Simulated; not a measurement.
A relaxation computed with an electronic-structure code, from input to last step.

```yaml
crystal:
  lattice:
    - [3.0470151645, -3.1025254758, 0.0]
    - [3.0470151645, 3.1025254758, 0.0]
    - [0.0, 0.0, 2.9543394477]
  atoms:
    - { symbol: Al, position: [0.5, 0.5, 0.5] }
    - { symbol: Sb, position: [0.0, 0.0, 0.0] }
    - { symbol: O, position: [0.6880400646, 0.6880400646, 0.0] }
    - { symbol: O, position: [0.7946645406, 0.2053354594, 0.5] }
    - { symbol: O, position: [0.2053354594, 0.7946645406, 0.5] }
    - { symbol: O, position: [0.3119599354, 0.3119599354, 0.0] }
basis:
  ecutwfc: 420
kpoints:
  mp_grid: { grid: [6, 6, 10] }
hamiltonian:
  xc: pbe
scf:
  occupations: { method: gaussian, width: 0.02 }
output:
  forces: true
  stress: true
  eigenvalues: true
  write_density: true
  write_potential: true
  elf: true
  volumetric_format: npy
relax:
  adjacent_minimum: "off"
  f_tol: 0.01
  max_steps: 30
  cell: { stress_tol: 0.1, fix: [volume] }
```

```bash
dft run input.yaml --threads 1 --pin off --max-ram 2560MiB --backend cpu --events-out ev --progress --plain --runs-dir out
```

Theory: DFT PBE, scalar-relativistic, plane waves, PAW.

The volume is held at 0.88 times that of the relaxed cell.

Of 5 frames 4 are shown, positions in Å and forces in eV/Å; the SCF threshold varies from step to step. Steps run on the plane waves of an earlier cell, with a Pulay correction in the pressure. The basis is chosen afresh for the last frame, the zero of the energies, and at times for earlier ones too; energy and pressure step there, also at an unchanged geometry.

```xyz
6
Lattice="3.0470 -3.1025 0.0000 3.0470 3.1025 0.0000 0.0000 0.0000 2.9543" Properties=species:S:1:pos:R:3:forces:R:3 pbc="T T T" step=1 free_energy_over_end_meV_per_atom=0.46 pressure_GPa=33.70
Al    3.0470    0.0000    1.4772    0.0000    0.0000    0.0000
Sb    0.0000    0.0000    0.0000    0.0000    0.0000    0.0000
O     4.1929    0.0000    0.0000   -0.0978    0.0000    0.0000
O     3.0470   -1.8284    1.4772    0.0000    0.2691    0.0000
O     3.0470    1.8284    1.4772    0.0000   -0.2691    0.0000
O     1.9011    0.0000    0.0000    0.0978    0.0000    0.0000
6
Lattice="3.0459 -3.1002 0.0000 3.0459 3.1002 0.0000 0.0000 0.0000 2.9577" Properties=species:S:1:pos:R:3:forces:R:3 pbc="T T T" step=2 free_energy_over_end_meV_per_atom=0.14 pressure_GPa=33.46
Al    3.0459    0.0000    1.4788    0.0000    0.0000    0.0000
Sb    0.0000    0.0000    0.0000    0.0000    0.0000    0.0000
O     4.1893    0.0000    0.0000    0.0069    0.0000    0.0000
O     3.0459   -1.8240    1.4788    0.0000    0.1274    0.0000
O     3.0459    1.8240    1.4788    0.0000   -0.1274    0.0000
O     1.9025    0.0000    0.0000   -0.0069    0.0000    0.0000
6
Lattice="3.0472 -3.0941 0.0000 3.0472 3.0941 0.0000 0.0000 0.0000 2.9622" Properties=species:S:1:pos:R:3:forces:R:3 pbc="T T T" step=3 free_energy_over_end_meV_per_atom=-0.01 pressure_GPa=33.22
Al    3.0472    0.0000    1.4811    0.0000    0.0000    0.0000
Sb    0.0000    0.0000    0.0000    0.0000    0.0000    0.0000
O     4.1914    0.0000    0.0000    0.0211    0.0000    0.0000
O     3.0472   -1.8176    1.4811    0.0000    0.0036    0.0000
O     3.0472    1.8176    1.4811    0.0000   -0.0036    0.0000
O     1.9031    0.0000    0.0000   -0.0211    0.0000    0.0000
6
Lattice="3.0470 -3.0936 0.0000 3.0470 3.0936 0.0000 0.0000 0.0000 2.9628" Properties=species:S:1:pos:R:3:forces:R:3 pbc="T T T" step=5 free_energy_over_end_meV_per_atom=0.00 pressure_GPa=33.21
Al    3.0470    0.0000    1.4814    0.0000    0.0000    0.0000
Sb    0.0000    0.0000    0.0000    0.0000    0.0000    0.0000
O     4.1914    0.0000    0.0000    0.0030    0.0000    0.0000
O     3.0470   -1.8172    1.4814    0.0000    0.0003    0.0000
O     3.0470    1.8172    1.4814    0.0000   -0.0003    0.0000
O     1.9026    0.0000    0.0000   -0.0030    0.0000    0.0000
```

The run took 34 s on 1 thread of Arm Neoverse V2, with other jobs on the host, peak memory 0.39 GiB.